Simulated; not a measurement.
**Calculated ¹⁷O NMR of the central transition for LuPO4**

Cell: a COD entry (the cell was measured well above room temperature) whose atoms were relaxed with PBE, the cell held.

```cif
data_LuPO4
_symmetry_space_group_name_H-M 'I4_1/amd:1'
_symmetry_Int_Tables_number 141
_cell_length_a 6.7951
_cell_length_b 6.7951
_cell_length_c 5.9618
_cell_angle_alpha 90.000
_cell_angle_beta 90.000
_cell_angle_gamma 90.000
loop_
_atom_site_label
_atom_site_type_symbol
_atom_site_symmetry_multiplicity
_atom_site_Wyckoff_symbol
_atom_site_fract_x
_atom_site_fract_y
_atom_site_fract_z
Lu Lu 4 a 0.0000 0.5000 0.2500
P P 4 b 0.0000 0.0000 0.5000
O O 16 h 0.0000 0.1776 0.3371
```

One atom of each set is listed; the run and its k-mesh use a cell of 12 atoms with edges of 5.65, 5.65, 5.65 Å.

Level of theory: DFT, PBE, plane waves and PAW, scalar-relativistic, 420 eV cutoff, Γ-centred 5×5×5 k-points, Fermi–Dirac smearing 0.02 eV.

¹⁷O has I = 5/2 and Q = -25.58 mb (Pyykkö 2018); at 14.1 T its Larmor frequency is ν₀ = 81.4 MHz. Only the quadrupole interaction is simulated: positions count from each site's isotropic chemical shift, and J coupling is left out, as are shift anisotropy and dipolar coupling, which fast spinning averages.

Simulated pattern of one O site (fast magic-angle spinning, Gaussian broadening 0.2 kHz):

offset (kHz), height and a bar:
```
   -6.275          0 
   -6.012          4 #
   -5.749          7 ##
   -5.486          8 ##
   -5.223          8 ##
   -4.960          8 ##
   -4.697          9 ###
   -4.434          9 ###
   -4.171         24 #######
   -3.908         49 ###############
   -3.645         74 ######################
   -3.382         83 #########################
   -3.119         62 ###################
   -2.856         56 #################
   -2.593         54 ################
   -2.330         54 ################
   -2.067         57 #################
   -1.804         62 ###################
   -1.541         74 ######################
   -1.278        100 ##############################
   -1.015         78 #######################
   -0.752         61 ##################
   -0.489         21 ######
   -0.226          0
```

Q: Which |C_Q| and η does the pattern imply?

A: The pattern spans 5.51 kHz before broadening and its centre of gravity is at -2.43 kHz, which fixes P_Q; the places of the horns and steps fix η. That gives P_Q = 5.75 MHz, |C_Q| = 5.70 MHz and η = 0.21. The sign of C_Q can't be read from the pattern.

At O V_zz points along its shortest bond, to P (within 4°).

At this cell the principal stresses reach 5 GPa in size with PBE, which can matter for small gradients. Without spin–orbit coupling the gradients at and beside Lu can be off by some per cent, at some sites by more.

The relaxation (5 steps) took 55 s of wall time (55 s of CPU time) and 0.54 GiB at its peak, on 1 thread of Arm Neoverse V1 (aarch64; 8 cores open to the job, memory cap 2.5 GiB, no GPU), a shared host with a load of 0.4 a core.
